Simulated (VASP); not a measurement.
Wanted: the native input for a VASP 6.6.1 run.

| Item | Value |
| --- | --- |
| Task | single point |
| Functional | PBE |
| Potentials or basis | VASP PAW PBE potentials, release 64 (Ga_d, P) |
| Cutoff | 520 eV |
| k mesh | 8 × 8 × 4 |
| Occupations | gaussian, width 0.011 eV |
| Spin | no spin polarisation |
| Further INCAR settings | ALGO = Fast; EDIFF = 1e-06 |

The structure of GaP lies in POSCAR:

```
GaP
1.0
    3.8417188846      0.0000000000      0.0000000000
   -1.9208594423      3.3270261483      0.0000000000
    0.0000000000      0.0000000000      6.3329327300
Ga P
2 2
Direct
    0.3333333333      0.6666666667      0.0000544900
    0.6666666667      0.3333333333      0.5000544900
    0.3333333333      0.6666666667      0.3739455100
    0.6666666667      0.3333333333      0.8739455100
```

Measurements of this composition are mostly on another form, of space group No. 216.

These files were run (other wordings do the same):

INCAR

```
PREC     = Accurate       # precision mode
ENCUT    = 520            # plane-wave cutoff, eV
EDIFF    = 1E-6           # SCF threshold, eV
ISMEAR   = 0              # smearing method
SIGMA    = 0.011          # smearing width, eV
LREAL    = False          # projectors in reciprocal space
LASPH    = True           # aspherical terms in the spheres
NELM     = 80             # most SCF steps
ALGO     = Fast           # electronic algorithm
ISIF     = 2              # what is computed and relaxed
LWAVE    = False          # write WAVECAR
LCHARG   = False          # write CHGCAR
GGA      = PE             # functional
```

KPOINTS

```
regular mesh
0
Gamma
  8 8 4
```

Potentials or basis: VASP PAW PBE potentials, release 64 (Ga_d, P).

Command:

```bash
$ cat potpaw_PBE.64/Ga_d/POTCAR potpaw_PBE.64/P/POTCAR > POTCAR
$ mpirun -np 1 vasp_std > vasp.out
```

It gave:

```yaml
Pressure: 2.6 GPa
Band_gap_on_the_k_mesh: 1.37 eV, direct
```

It took 88 s on 1 thread of Intel(R) Xeon(R) Platinum 8488C (Sapphire Rapids), with other jobs on the host, peak memory 0.21 GiB.
